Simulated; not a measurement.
CrN:

```
Cr N
1.0
     0.00000    2.19986    2.19986
     2.19986    0.00000    2.19986
     2.19986    2.19986    0.00000
Cr N
1 1
Direct
  0.75000 0.75000 0.75000
  0.00000 0.00000 0.00000
```

The cell comes from a database or a generator and needn't be the stable form of this composition.

```yaml
Program: an electronic-structure code
Task: relaxation of cell and atoms
Functional: PBEsol0
Potentials_or_basis: built-in PAW
Cutoff: "420 eV (not typed: the program's choice for these potentials)"
k_mesh: 5 × 5 × 5
Occupations: fermi-dirac, width 0.05 eV
Spin: collinear spin, ferromagnetic start
Starting_moments: "[3.0, 0.0] μB"
```

At the start: volume 10.65 Å³/atom.

Task: How do energy, volume and symmetry change on relaxing?

Result: It ends after 7 steps and the volume is 10.11 Å³/atom (-5.0 %); space group F-43m (No. 216, to 0.05 Å); moment 1.96 μB per cell.

The path:
```tsv
step	energy change (eV)	largest force (eV/Å)	volume (Å³)
1	0.0000	0.0000	21.29
2	-0.0386	0.0000	20.62
3	-0.0457	0.0000	20.20
4	-0.0456	0.0000	20.24
5	-0.0435	0.0000	20.24
6	-0.0436	0.0000	20.23
7	-0.0436	0.0000	20.23
```

Final structure:
```xyz
2
Lattice="0.0000 2.1625 2.1625 2.1625 0.0000 2.1625 2.1625 2.1625 0.0000" Properties=species:S:1:pos:R:3 pbc="T T T"
Cr    3.2437    3.2437    3.2437
N     0.0000    0.0000    0.0000
```

Caveat: the k mesh is coarse (spacing up to 0.49 Å⁻¹), so the values aren't converged, least of all with exact exchange; the magnetic or orbital state may not be the lowest; the plane-wave basis is chosen anew once the cell has moved, so the energies of steps on either side of that aren't comparable; the pressure holds a Pulay correction of +0.5 GPa for the finite cutoff; a cell with one magnetic atom can't hold antiferromagnetic order, which such compounds often take; the PAW data sets come from PBE, with cores solved anew for the run's functional, which leaves a small shift of forces and pressure.

The PBEsol0 cell relaxation behind this (2 atoms in its input) took 76 s of wall time on one NVIDIA H100 GPU, with 2 threads of AMD EPYC 7R13 (Zen 3). The host was shared with other jobs. The program was a development build.
